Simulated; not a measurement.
Superlattices of relaxed bulk NbN (Fm-3m, 10.51 Å³/atom, gap on the mesh 0.00 eV) and ZrN in the same structure; m/n counts planes of the exchanged element, first for NbN. Cell and atoms are relaxed, and the formation energy counts from both relaxed end members.

The calculation used DFT PBEsol, scalar-relativistic, plane waves, PAW.

Settings: cutoff 420 eV, Γ-centred mesh 12×12×4 on the computed 12-atom cell, Gaussian smearing of 0.10 eV; no spin polarisation.

Start (5/1 along [001]):

```
CELL_PARAMETERS angstrom
3.11771 0.00000 0.00000
0.00000 3.11771 0.00000
0.00000 0.00000 13.22733
ATOMIC_POSITIONS crystal
N 0.00000 0.00000 0.00000
N 0.50000 0.50000 0.16667
Nb 0.00000 0.00000 0.16667
Nb 0.50000 0.50000 0.00000
N 0.00000 0.00000 0.33333
N 0.50000 0.50000 0.50000
Nb 0.00000 0.00000 0.50000
Nb 0.50000 0.50000 0.33333
N 0.00000 0.00000 0.66667
N 0.50000 0.50000 0.83333
Zr 0.00000 0.00000 0.83333
Nb 0.50000 0.50000 0.66667
```

Give the relaxed structure and its energy.

The free energy falls by 5 meV/atom.

```
formation energy (meV/atom) : 4.2
volume (Å³/atom)            : 10.72
gap on the mesh (eV)        : 0
```

Relaxed structure:
```xyz
12
Lattice="3.1162 0.0000 0.0000 0.0000 3.1162 0.0000 0.0000 0.0000 13.2494" Properties=species:S:1:pos:R:3 pbc="T T T"
N     0.0000    0.0000    0.0179
N     1.5581    1.5581    2.2509
Nb    0.0000    0.0000    2.1902
Nb    1.5581    1.5581    0.0767
N     0.0000    0.0000    4.4165
N     1.5581    1.5581    6.5821
Nb    0.0000    0.0000    6.6427
Nb    1.5581    1.5581    4.4165
N     0.0000    0.0000    8.8150
N     1.5581    1.5581   11.0412
Zr    0.0000    0.0000   11.0412
Nb    1.5581    1.5581    8.7563
```

Spin polarisation was left out, and a magnetic state may lie lower.

Small energy differences in metals hang on the k mesh (about 10 mJ/m² or 1 to 2 meV/atom on the mesh of the relaxation).

Time: 3.3 min on 2 threads of Intel(R) Xeon(R) Platinum 8375C CPU @ 2.90GHz (Ice Lake) (shared host), peak memory 0.85 GiB.